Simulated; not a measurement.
Runs of the program on NiTe2 (Melonite). Symmetry: P-3m1, No. 164, trigonal system. Conventional cell: a = 3.861 Å, b = 3.861 Å, c = 5.297 Å, α = 90.00°, β = 90.00°, γ = 120.00°. Around Te (site symmetry 3m) lie 3 Ni at 2.59 Å. Around Ni (site symmetry -3m) lie 6 Te at 2.59 Å.

```tsv
spin	fixed moment (μB)	pressure (GPa)	moment (μB)	largest force (eV/Å)
collinear, program default start	0.0	-3.3	0.00	0.27
collinear, ferromagnetic start	0.8	-2.8	0.80	0.11
collinear, ferromagnetic start	0.2	-3.3	0.20	0.23
collinear, ferromagnetic start	1.5	-1.4	1.50	0.06
collinear, ferromagnetic start	2.0	0.2	2.00	(a)
collinear, ferromagnetic start	0.5	-3.1	0.50	0.18
collinear, ferromagnetic start	1.2	-2.1	1.20	(b)
collinear, ferromagnetic start	1.0	-2.5	1.00	0.07
```

Alike in all rows: task single point; level PBEsol; potentials or basis built-in PAW; cell as given; k mesh 7 × 7 × 4; cutoff (eV) 420; smearing fermi-dirac 0.05 eV.

Problem. Estimate the missing entries.

Solution. (a) 0.30; (b) 0.04.

Caveats: the total moment is fixed, so each spin has its own Fermi level; the PAW data sets come from PBE, with cores solved anew for the run's functional, which leaves a small shift of forces and pressure; the thresholds are loose for stress; a cell with one magnetic atom can't hold antiferromagnetic order, which such compounds often take (some runs).

Timing: 8 timed runs behind this (PBEsol single point; inputs of 3 atoms) needed 2.2 to 7.6 s of wall time each (median 5.3 s), on 2 threads of Arm Neoverse V2. Launch command: `dft run input.yaml --threads 2 --pin off --max-ram 5632MiB --backend cpu --events-out ev --progress --plain --runs-dir out`. The hosts were shared, and the program was a development build.
